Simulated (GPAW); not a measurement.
Crystal: Fe.

```
CELL_PARAMETERS angstrom
-1.44300 1.44300 1.44300
1.44300 -1.44300 1.44300
1.44300 1.44300 -1.44300
ATOMIC_POSITIONS crystal
Fe 0.00000 0.00000 0.00000
```

| Item | Value |
| --- | --- |
| Program | GPAW 26.7.0 |
| Task | relaxation of cell and atoms |
| Functional | BLYP |
| Dispersion | D4 |
| Potentials or basis | PAW data sets generated in the run's folder for this functional |
| Cutoff | 600 eV |
| Basis | pw |
| k mesh | 13 × 13 × 13 |
| Occupations | fermi-dirac, width 0.05 eV |
| Spin | collinear spin, ferromagnetic start |
| Starting moments | [3.0] μB |

At the start: pressure -11.8 GPa; volume 12.02 Å³/atom.

Q: Where does the relaxation end?

A: Over 6 steps the energy falls by 30.5 meV/atom and the volume is 11.22 Å³/atom (-6.7 %); space group Im-3m (No. 229, to 0.05 Å); moment 2.08 μB per cell.

Step by step:
```tsv
step	energy change (eV)	largest force (eV/Å)	pressure (GPa)	volume (Å³)
1	0.0000	0.0000	-11.76	12.02
2	-0.0188	0.0000	-7.90	11.70
3	-0.0305	0.0000	0.44	11.20
4	-0.0305	0.0000	0.39	11.21
5	-0.0305	0.0000	0.30	11.21
6	-0.0305	0.0000	0.17	11.22
```

Final structure:
```xyz
1
Lattice="-1.4102 1.4102 1.4102 1.4102 -1.4102 1.4102 1.4102 1.4102 -1.4102" Properties=species:S:1:pos:R:3 pbc="T T T"
Fe    0.0000    0.0000    0.0000
```

Caveat: each step starts from the last one's moments, so a moment once lost doesn't come back; the real-space grid changes only in steps as the cell moves; pairwise dispersion overbinds metals, which lowers pressure and volume.

The BLYP+D4 cell relaxation behind this took 90 s on one thread of Arm Neoverse V1. The host was shared, so the time is rough.
